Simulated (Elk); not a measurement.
Runs of Elk 11.2.3 (patched build) on Ag. The structure is cubic, space group Fm-3m (No. 225). Conventional cell: a = 4.085 Å, b = 4.085 Å, c = 4.085 Å, α = 90.00°, β = 90.00°, γ = 90.00°. Ag (site symmetry m-3m) has 12 Ag at 2.89 Å as nearest neighbours. 

```tsv
task	level	potentials or basis	spin	band path	tasks	muffin-tin radii	gmaxvr	lmaxapw	rgkmax	gap on the mesh (eV)	V0 of scaled cells (Å³/atom)	B0 (GPa)
equation of state	PBEsol	APW+lo converged	off	-	-	Ag 2.56 bohr	20	10	10	-	16.60	(a)
equation of state	PBE	APW+lo converged	off	-	-	Ag 2.56 bohr	20	10	10	-	17.79	90
single point	PBE	APW+lo	off	-	[0]	Ag 2.56 bohr	14	9	8	none	-	-
single point	PBE	APW+lo converged	off	-	[0, 33, 43, 53]	Ag 2.56 bohr	20	10	10	none	-	-
```

Alike in all rows: cell as given; k mesh 11 × 11 × 11; smearing fermi-dirac 0.05 eV.

Question: Estimate the missing entries.

Answer: (a) 120.

A k mesh can miss the band edges, and the runs leave out spin-orbit coupling on Ag.

A gap of «none» marks a metal or a gap under the smearing width.

Not every run made on this cell is shown here.

Wall times: PBE single point (3 runs), 4.8 to 73 s each; PBEsol equation of state, 71 s. They ran on 4 threads of Arm Neoverse V1. Launch command: `OMP_NUM_THREADS=4 elk`. Each time covers all that its run computed. The hosts were shared with other jobs, which can slow a run.
